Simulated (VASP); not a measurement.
A run of VASP 6.6.1:

Contents of INCAR:

```
  PREC = Accurate
  ENCUT = 520
  EDIFF = 1E-7
  ISMEAR = 0
  SIGMA = 0.02
  LREAL = False
  LASPH = True
  NELM = 100
  ALGO = Fast
  ISIF = 3
  LWAVE = False
  LCHARG = False
  GGA = PS
  IBRION = 2
  NSW = 80
  EDIFFG = -0.002
```

The input KPOINTS:

```
regular mesh
0
Gamma
  3 3 1
```

File POSCAR:

```
ScTe
1.0
    4.0969000000      0.0000000000      0.0000000000
   -2.0484500000      3.5480194800      0.0000000000
    0.0000000000      0.0000000000     13.6020000000
Sc Te
4 4
Direct
    0.3333333300      0.6666666700      0.6183000000
    0.6666666700      0.3333333300      0.1183000000
    0.3333333300      0.6666666700      0.8817000000
    0.6666666700      0.3333333300      0.3817000000
    0.3333333300      0.6666666700      0.2500000000
    0.6666666700      0.3333333300      0.7500000000
    0.0000000000      0.0000000000      0.0000000000
    0.0000000000      0.0000000000      0.5000000000
```

Potentials or basis: VASP PAW PBE potentials, release 64 (Sc_sv, Te).

Command:

```console
$ cat potpaw_PBE.64/Sc_sv/POTCAR potpaw_PBE.64/Te/POTCAR > POTCAR
$ mpirun -np 4 vasp_std > vasp.out
```

Hardware: 4 MPI ranks on Intel(R) Xeon(R) Platinum 8175M CPU @ 2.50GHz (Skylake/Cascade Lake) (shared host).

**Question.** Estimate the wall time of this run.

**Answer.** Wall time 4.5 min on 4 MPI ranks on Intel(R) Xeon(R) Platinum 8175M CPU @ 2.50GHz (Skylake/Cascade Lake) (shared host), peak memory 0.19 GiB a rank. Counts: scf iterations 144, k points 3, ion steps 7.
